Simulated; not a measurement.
KPPbS4: gradients before and after relaxing the atoms

Start: a structure deposited in the COD.

Space group Pnma (No. 62); a = 17.0450, b = 6.6600, c = 6.4730 Å.

```
site  Wyckoff  site symmetry       x       y       z
   K       4c            .m.  0.2908  0.2500  0.4997
   P       4c            .m.  0.0991  0.2500  0.2179
  Pb       4c            .m.  0.0203  0.2500  0.7139
 S13       4c            .m.  0.9800  0.2500  0.1535
 S17       8d              1  0.1240  0.0034  0.3939
 S25       4c            .m.  0.1650  0.2500  0.9565
```

One atom of each set is listed.

All values are calculated (DFT, PBE, plane waves and PAW, scalar-relativistic, 420 eV cutoff, Γ-centred 2×4×5 k-points, Fermi–Dirac smearing 0.02 eV), not measured.

The largest force at the start is 0.29 eV/Å. Relaxing the ions at fixed cell moves them by 0.100 Å at most (atom 2, K) and 0.043 Å rms.

| site | moved (Å) | first shell before | first shell after | V_zz before (10²¹ V/m²) | η before |
| --- | --- | --- | --- | --- | --- |
| K | 0.100 | 8 S at 3.35–3.65 Å; also 1 S at 4.12 Å | 8 S at 3.35–3.56 Å | 1.56 | 0.25 |
| P | 0.020 | 4 S at 2.03–2.07 Å | 4 S at 2.05–2.07 Å | 1.03 | 0.24 |
| Pb | 0.009 | 9 S at 2.92–3.69 Å; also 2 P at 3.48–3.53 Å | 9 S at 2.93–3.70 Å; also 2 P at 3.46–3.53 Å | 16.59 | 0.47 |
| S13 | 0.016 | 1 P at 2.07 Å | 1 P at 2.07 Å | 16.11 | 0.25 |
| S17 | 0.030 | 1 P at 2.04 Å | 1 P at 2.05 Å | 16.61 | 0.07 |
| S25 | 0.013 | 1 P at 2.03 Å | 1 P at 2.05 Å | 17.36 | 0.31 |

Q: How do the gradients change?

A: 

| site | V_zz after | η after | change of V_zz |
| --- | --- | --- | --- |
| K | 1.57 | 0.19 | +0.01 |
| P | 0.82 | 0.18 | -0.21 |
| Pb | 16.25 | 0.45 | -0.34 |
| S13 | 16.43 | 0.24 | +0.32 |
| S17 | 16.89 | 0.06 | +0.28 |
| S25 | 17.80 | 0.30 | +0.44 |

The largest change of V_zz is on S25, from 17.36 to 17.80. In per cent, |V_zz| changes by +1 on K, -20 on P, -2 on Pb, +2 to +3 on S (all sites that start above 0.5).

Spin–orbit coupling is left out, which by the program's warning shifts gradients at and beside heavy atoms such as Pb by some per cent, and by up to a factor of two.

Cost: of two timed runs behind this (inputs of 28 atoms), the shorter took 38 s of wall time and the longer 92 s, on 4 threads of Intel Xeon 6975P-C (Granite Rapids). Launch command: `dft run input.yaml --threads 4 --pin off --max-ram 8192MiB --backend cpu --events-out ev --progress --plain --runs-dir out`. The hosts were shared, and the program was a development build.
